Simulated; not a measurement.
# Zone-centre phonons of Cu3Sn at 7 GPa: input and output

Level of theory: DFT PBE, scalar-relativistic, plane waves, PAW.

Launched with:
```bash
dft run input.yaml --threads 1 --pin off --max-ram 3072MiB --backend cpu --events-out ev --progress --plain --runs-dir out
```

Input (bare energies are in eV):
```yaml
crystal:
  lattice:
    - [0.0, 3.0269925454, 3.0269925454]
    - [3.0269925454, 0.0, 3.0269925454]
    - [3.0269925454, 3.0269925454, 0.0]
  atoms:
    - { symbol: Cu, position: [0.5, 0.5, 0.5] }
    - { symbol: Cu, position: [0.75, 0.75, 0.75] }
    - { symbol: Cu, position: [0.25, 0.25, 0.25] }
    - { symbol: Sn, position: [0.0, 0.0, 0.0] }
basis:
  ecutwfc: 420
kpoints:
  mp_grid: { grid: [12, 12, 12] }
hamiltonian:
  xc: pbe
scf:
  occupations: { method: fermi_dirac, width: 0.15 }
output:
  eigenvalues: true
phonons:
  method: dfpt
  eigenvectors: true
```

Results section of the output:
```
--- Phonons (Γ-DFPT): 3 representative perturbations + reference, on 163 of 1728 k-points (Σ response iterations 11) ---
  k mesh reduced under 8 symmetry operations, with k and −k counted as one. Each operation leaves every solved displacement unchanged or reverses it
  ASR residual: 4.186e-4 → 0.000e0 eV/Å²; symmetrization residual: 7.165e-6 eV/Å²
  ASR residual per site (eV/Å²): 3.92e-4 4.19e-4 4.19e-4 9.23e-5
  Γ frequencies (cm⁻¹): 0.00 0.00 0.00 134.63 134.63 134.63 141.65 141.65 141.65 196.15 196.15 196.15
  non-analytic LO–TO correction: not included (Born effective charges unavailable; polar crystals: no LO–TO splitting at Γ)
```

Time: 3.1 min on 1 thread of Arm Neoverse V1, on a shared host, peak memory 1.5 GiB.

In a metal, frequencies and elastic constants depend on the k mesh and the smearing, soft modes and shear constants most. Other phases may be more stable at this pressure.